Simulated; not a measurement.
## Calculated Cu-63 NMR of the central transition for ZnCu2SiS4

Cell: a Materials Project structure (computed, not necessarily an observed phase), atoms as given.

Space group Pmn2_1 (No. 31); a = 7.2850, b = 6.3964, c = 6.1002 Å.

```csv
site,Wyckoff,site symmetry,x,y,z
Zn,2a,m..,0.5000,0.6503,0.3437
Si,2a,m..,0.0000,0.6705,0.3451
Cu,4b,1,0.2472,0.1720,0.3337
S9,2a,m..,0.0000,0.3558,0.4613
S10,4b,1,0.2376,0.8341,0.4631
S12,2a,m..,0.5000,0.3191,0.4942
```

One atom of each set is listed.

Method: Kohn–Sham DFT, r2SCAN, plane waves and PAW, scalar-relativistic, 500 eV cutoff, Γ-centred 4×5×5 k-points, Fermi–Dirac smearing 0.02 eV.

Cu-63 has I = 3/2 and Q = -220.0 mb (Pyykkö 2018); at 35.2 T its Larmor frequency is ν₀ = 397.8 MHz. Only the quadrupole interaction is simulated: positions count from each site's isotropic chemical shift, and J coupling is left out, as are shift anisotropy and dipolar coupling, which fast spinning averages.

(1) What does the Cu-63 spectrum (fast magic-angle spinning) show for each site?

Results:

(1) 

| site | first shell | C_Q (MHz) | η | P_Q (MHz) | δ_QIS (ppm) | breadth (kHz) |
| --- | --- | --- | --- | --- | --- | --- |
| Cu | 4 S at 2.26–2.30 Å | 9.36 | 0.92 | 10.6 | -17.7 | 15.7 |

δ_QIS = −(ν_Q²/30ν₀²)[I(I+1) − 3/4](1 + η²/3) × 10⁶ ppm with ν_Q = 3|C_Q|/[2I(2I−1)]; it falls as 1/B₀² in ppm, and the breadth as 1/B₀ in kHz.

The broadest static pattern spans 53 kHz. The table holds for spinning faster than that; slower spinning leaves sidebands.

Cost: the run behind this (16 atoms in its input) needed 1.8 min on one thread of Intel Xeon 6975P-C (Granite Rapids), with a peak memory of 1.3 GiB. Command: `dft run input.yaml --threads 1 --pin off --max-ram 2560MiB --backend cpu --events-out ev --progress --plain --runs-dir out`. The host was shared, and the program was a development build.
